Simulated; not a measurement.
Computed with DFT PBE, scalar-relativistic, plane waves, PAW. Settings: cutoff 420 eV, Γ-centred meshes spaced at most about 0.3 Å⁻¹, and about 0.25 Å⁻¹ or finer for metals (2π included), Gaussian smearing. No spin polarisation.

Each guess is relaxed in cell and atoms at zero pressure, on a coarse mesh first where it starts far from rest and then on a converged one. The steps can't lower the symmetry of the start, but it can rise. Energies are static (0 K, no zero-point motion).

Two unrelaxed guesses for Zr2AlN:

A.

```
Zr Al N
1.0
     3.90760    0.00000    0.00000
    -1.95380    3.38408    0.00000
     0.00000    0.00000    4.70848
Zr Al N
2 1 1
Direct
  0.33333 0.66667 0.50000
  0.66667 0.33333 0.50000
  0.00000 0.00000 0.50000
  0.00000 0.00000 0.00000
```

B.

```
Zr Al N
1.0
     3.16779    0.00000    0.00000
     0.00000    3.16779    0.00000
     0.00000    0.00000    7.13756
Zr Al N
2 1 1
Direct
  0.00000 0.00000 0.35698
  0.00000 0.00000 0.64302
  0.00000 0.00000 0.00000
  0.50000 0.50000 0.00000
```

Question: Which guess leads to the lower structure, and by how much?

Answer: B ends lower, by 0.38 eV/atom. A: P6/mmm at 15.6 Å³/atom → P6/mmm at 19.9 Å³/atom; B: P4/mmm at 17.9 Å³/atom → P4/mmm at 19.5 Å³/atom. Counting Al or Zr atoms around N (for each partner element, those within 1.25 times its shortest distance or 1.15 times the sum of covalent radii, where it is the nearest in units of that sum or under 1.3), the end of A has N 2 and the end of B has N 4. End of A. Conventional cell: a = 5.097 Å, c = 3.539 Å. Zr is surrounded by 3 Zr at 2.94 Å, 3 Al at 2.94 Å, 6 N at 3.43 Å and 2 Zr at 3.54 Å; Al has 2 N at 1.77 Å and 6 Zr at 2.94 Å; N is surrounded by 2 Al at 1.77 Å and 12 Zr at 3.43 Å. End of B. Conventional cell: a = 2.769 Å, c = 10.157 Å. Around Zr lie 4 Zr at 2.77 Å and 1 Zr at 2.97 Å; Al is surrounded by 4 N at 1.96 Å; N has 4 Al at 1.96 Å.

Cells without such a test can be saddle points. Shaken at random and relaxed again, the end of B falls into a cell with space group I4/mmm (No. 139), 0.91 eV/atom lower, so it is a saddle point or a shallow minimum. Neither end is the lowest form computed: that has the MAX phase (211) type, space group P6_3/mmc (No. 194), is reached from a Materials Project cell and lies 1.51 eV/atom below the better end. Even the lowest of the cells shown lies +0.41 eV/atom against the elements. Some types were kept out of the candidates beforehand, so the set may lack a known form.
